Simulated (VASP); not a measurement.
# ZnAu (Pm-3m) in VASP: further runs, part 2 of 2

VASP 6.6.1. The steps go on from the part before.

### 3 Single point, PBE

Input file INCAR:

```
SYSTEM = ZnAu
PREC     = Accurate       ! precision mode
ENCUT    = 200            ! plane-wave cutoff, eV
EDIFF    = 1E-6           ! SCF threshold, eV
ISMEAR   = 0              ! smearing method
SIGMA    = 0.2            ! smearing width, eV
LREAL    = .FALSE.        ! projectors in reciprocal space
LASPH    = .TRUE.         ! aspherical terms in the spheres
NELM     = 100            ! most SCF steps
ALGO     = Normal         ! electronic algorithm
ISIF     = 2              ! what is computed and relaxed
LWAVE    = .FALSE.        ! write WAVECAR
LCHARG   = .FALSE.        ! write CHGCAR
GGA      = PE             ! functional
NBANDS   = 18             ! bands
ADDGRID  = .FALSE.
```

Input file KPOINTS:

```
regular mesh
0
G
  9 9 9
  0 0 0
```

Input file POSCAR:

```
ZnAu
1.0
    3.1470000000      0.0000000000      0.0000000000
    0.0000000000      3.1470000000      0.0000000000
    0.0000000000      0.0000000000      3.1470000000
Au Zn
1 1
Direct
    0.0000000000      0.0000000000      0.0000000000
    0.5000000000      0.5000000000      0.5000000000
```

Potentials or basis: VASP PAW PBE potentials, release 64 (Au, Zn).

Run with:

```bash
$ cat potpaw_PBE.64/Au/POTCAR potpaw_PBE.64/Zn/POTCAR > POTCAR
$ mpirun -np 1 vasp_std > vasp.out
```

It took 13 s on 1 thread of AMD EPYC, shared host; peak memory 0.08 GiB.

The run converged, but a check on its numbers failed (symmetry, net force, bounds or a known fault of this set-up), so they aren't taken as properties of the crystal.

Caveat: the cutoff lies under the usual one of these potentials, so the numbers hold a large basis-set error; the pressure on the cell as given is tens of GPa.

### 4 Single point, PBE

INCAR: that of step 3 with these lines changed.

```diff
@@ -2,3 +2,3 @@
 PREC     = Accurate       ! precision mode
-ENCUT    = 200            ! plane-wave cutoff, eV
+ENCUT    = 300            ! plane-wave cutoff, eV
 EDIFF    = 1E-6           ! SCF threshold, eV
```

Input file KPOINTS:

```
regular mesh
0
G
  8 8 8
  0 0 0
```

POSCAR is that of step 3.

Potentials or basis: VASP PAW PBE potentials, release 64 (Au, Zn).

Run with:

```bash
$ cat potpaw_PBE.64/Au/POTCAR potpaw_PBE.64/Zn/POTCAR > POTCAR
$ mpirun -np 1 vasp_std > vasp.out
```

OUTCAR:

```text
SYSTEM = ZnAu
   PREC = Accurate
   ENCUT = 300
   EDIFF = 1E-6
   ISMEAR = 0
   LREAL = .FALSE.
   LASPH = .TRUE.
   NELM = 100
   ISIF = 2
   GGA = PE

 Found     35 irreducible k-points:

 Following reciprocal coordinates:
            Coordinates               Weight
  0.000000  0.000000  0.000000      1.000000
  0.125000  0.000000  0.000000      6.000000
  0.250000  0.000000  0.000000      6.000000
  0.375000  0.000000  0.000000      6.000000
  0.500000  0.000000  0.000000      3.000000
  0.125000  0.125000  0.000000     12.000000
   k-points           NKPTS =     35   k-points in BZ     NKDIM =     35   number of bands    NBANDS=     18
   number of dos      NEDOS =    301   number of ions     NIONS =      2
   total plane-waves  NPLWV =   5832
   dimension x,y,z NGX =    18 NGY =   18 NGZ =   18
   dimension x,y,z NGXF=    36 NGYF=   36 NGZF=   36
   ions per type =               1   1
   NGX,Y,Z   is equivalent  to a cutoff of   9.51,  9.51,  9.51 a.u.
   NGXF,Y,Z  is equivalent  to a cutoff of  19.02, 19.02, 19.02 a.u.
 SYSTEM =  ZnAu
   PREC   = accura    normal or accurate (medium, high low for compatibility)
   ISTART =      0    job   : 0-new  1-cont  2-samecut
   ICHARG =      2    charge: 1-file 2-atom 10-const
   ISPIN  =      1    spin polarized calculation?
   LNONCOLLINEAR =      F non collinear calculations
   LSORBIT =      F    spin-orbit coupling
   LASPH  =      T    aspherical Exc in radial PAW
   ENCUT  =  300.0 eV  22.05 Ry    4.70 a.u.   4.44  4.44  4.44*2*pi/ulx,y,z
   NELM   =    100;   NELMIN=  2; NELMDL= -5     # of ELM steps
   EDIFF  = 0.1E-05   stopping-criterion for ELM
[... 8 lines left out ...]
   TEBEG  =    0.0;   TEEND  =   0.0 temperature during run
   PSTRESS=    0.0 pullay stress
   NELECT =      23.0000    total number of electrons
   NUPDOWN=      -1.0000    fix difference up-down
   EMIN   =  10.00;   EMAX   =-10.00  energy-range for DOS
   EFERMI =   0.00;   METHOD = LEGACY
   ISMEAR =     0;   SIGMA  =   0.20  broadening in eV -4-tet -1-fermi 0-gaus
   EFERMI_NEDOS =   21; number of points for ismear=-14 and -15
   IALGO  =     38    algorithm
   IMIX   =      4    mixing-type and parameters
     AMIX     =   0.40;   BMIX     =  1.00
     AMIX_MAG =   1.60;   BMIX_MAG =  1.00
  volume/ion in A,a.u.               =      15.58       105.16
  Fermi-wavevector in a.u.,A,eV,Ry     =   1.479406  2.795672 29.778283  2.188642
  Thomas-Fermi vector in A             =   2.593568
   LORBIT       =      0    0 simple, 1 ext, 2 COOP (PROOUT), +10 PAW based schemes
   GGA     = PE    functional components
   LHFCALC =     F    Hartree Fock is set to
   AEXX    =    0.0000 exact exchange contribution
   IVDW    =     0    specifies the selected vdW correction
   LEPSILON=     F    determine dielectric tensor
   LRPA    =     F    only Hartree local field effects (RPA)
 non-spin polarized calculation
 Gauss-broadening in eV      SIGMA  =   0.20
  energy-cutoff  :      300.00
  volume of cell :       31.17
 maximum number of plane-waves:       384
 NGX is ok and might be reduce to    18
   NGX =  9   NGY =  9   NGZ =  9

 number of electron      22.9999910 magnetization

 Free energy of the ion-electron system (eV)
  ---------------------------------------------------
  ext. energy  EPLUGINS =         0.00000000
  ---------------------------------------------------
  free energy    TOTEN  =        -4.74689472 eV

  energy without entropy =       -4.73901609  energy(sigma->0) =       -4.74295541

 E-fermi :   7.0199     XC(G=0): -12.3788

 val. band max:        6.8125060587   @ k =   0.5000   0.3750   0.2500
 cond. band min:       7.1717499194   @ k =   0.3750   0.3750   0.1250
 fundamental gap:      0.3592438607
 Fermi energy:         7.0199019727

 k-point     1 :       0.0000    0.0000    0.0000
  band No.  band energies     occupation
      1      -3.5250      2.00000
      2      -1.0098      2.00000
      3      -1.0098      2.00000
      4      -0.3140      2.00000
      5      -0.3140      2.00000
      6      -0.3140      2.00000
[... 10 lines left out ...]
     17      19.2497      0.00000
     18      25.4036      0.00000

 k-point     2 :       0.1250    0.0000    0.0000
  band No.  band energies     occupation
      1      -3.2489      2.00000
      2      -0.9498      2.00000
      3      -0.9297      2.00000
      4      -0.3169      2.00000
      5      -0.3169      2.00000
      6      -0.2914      2.00000
[... 10 lines left out ...]
     17      20.5724      0.00000
     18      25.1765      0.00000
[... 64 lines left out ...]
 k-point     6 :       0.1250    0.1250    0.0000
  band No.  band energies     occupation
      1      -2.9810      2.00000
      2      -0.8917      2.00000
      3      -0.8580      2.00000
      4      -0.3586      2.00000
      5      -0.3197      2.00000
      6      -0.2476      2.00000
[... 10 lines left out ...]
     17      20.6967      0.00000
     18      23.5174      0.00000

 [... further k-points ...]
[... 5 lines left out ...]
  --------------------------------------------------------------------------------------
  -------------------------------------------------------------------------------------
  Total        0.9114035      0.9114035      0.9114035     -0.0000000     -0.0000000      0.0000000
  in kB       46.8523151     46.8523151     46.8523151     -0.0000000     -0.0000000      0.0000000
  external PRESSURE =      46.8523151 kB  Pullay stress =       0.0000000 kB

 VOLUME and BASIS-vectors are now :
 -----------------------------------------------------------------------------
  energy-cutoff  :      300.00
  volume of cell :       31.17
      direct lattice vectors                 reciprocal lattice vectors
     3.147000000  0.000000000  0.000000000     0.317762949  0.000000000  0.000000000
     0.000000000  3.147000000  0.000000000     0.000000000  0.317762949  0.000000000
     0.000000000  0.000000000  3.147000000     0.000000000  0.000000000  0.317762949

 POSITION                                       TOTAL-FORCE (eV/Angst)
 -----------------------------------------------------------------------------------
      0.00000      0.00000      0.00000         0.000000      0.000000      0.000000
      1.57350      1.57350      1.57350         0.000000      0.000000      0.000000
 -----------------------------------------------------------------------------------
    total drift:                                0.000000     -0.000000      0.000000

  FREE ENERGIE OF THE ION-ELECTRON SYSTEM (eV)
  ---------------------------------------------------
  free  energy   TOTEN  =        -4.7468947237 eV

  energy  without entropy=       -4.7390160924  energy(sigma->0) =       -4.74295541
```

Wall time 15 s (1 thread of AMD EPYC, shared host); peak memory 0.09 GiB.

These settings aren't checked as converged: the numbers below hold their error.

What came out:

```yaml
Free_energy: -4.7469 eV
Band_gap_on_the_k_mesh: none (metal or under the smearing width)
```

Caveat: the cutoff is under 1.25 times the usual one of these potentials, so pressure, stress and relaxed cells hold a basis-set (Pulay) error.

### 5 Single point, PBE

INCAR: that of step 4 with these lines changed.

```diff
@@ -2,3 +2,3 @@
 PREC     = Accurate       ! precision mode
-ENCUT    = 300            ! plane-wave cutoff, eV
+ENCUT    = 350            ! plane-wave cutoff, eV
 EDIFF    = 1E-6           ! SCF threshold, eV
```

KPOINTS is that of step 4.

POSCAR is that of step 4.

Run with:

```bash
$ cat potpaw_PBE.64/Au/POTCAR potpaw_PBE.64/Zn/POTCAR > POTCAR
$ mpirun -np 1 vasp_std > vasp.out
```

Run time: 16 s. Hardware: 1 thread of AMD EPYC, shared host; peak memory 0.1 GiB.

These settings aren't checked as converged: the numbers below hold their error.

What came out:

```
Free energy            : -4.7395 eV
Pressure               : 4.5 GPa
Band gap on the k mesh : none (metal or under the smearing width)
```

### 6 Single point, PBE

INCAR: that of step 5 with these lines changed.

```diff
@@ -2,3 +2,3 @@
 PREC     = Accurate       ! precision mode
-ENCUT    = 350            ! plane-wave cutoff, eV
+ENCUT    = 300            ! plane-wave cutoff, eV
 EDIFF    = 1E-6           ! SCF threshold, eV
```

Input file KPOINTS:

```
regular mesh
0
G
  9 9 9
  0 0 0
```

POSCAR is that of step 5.

Potentials or basis: VASP PAW PBE potentials, release 64 (Au, Zn).

Run with:

```bash
$ cat potpaw_PBE.64/Au/POTCAR potpaw_PBE.64/Zn/POTCAR > POTCAR
$ mpirun -np 1 vasp_std > vasp.out
```

Run time: 14 s. Hardware: 1 thread of AMD EPYC, shared host; peak memory 0.09 GiB.

These settings aren't checked as converged: the numbers below hold their error.

Results:

| Quantity | Value |
| --- | --- |
| Free energy | -4.7347 eV |
| Band gap on the k mesh | none (metal or under the smearing width) |

Caveat: the cutoff is under 1.25 times the usual one of these potentials, so pressure, stress and relaxed cells hold a basis-set (Pulay) error.
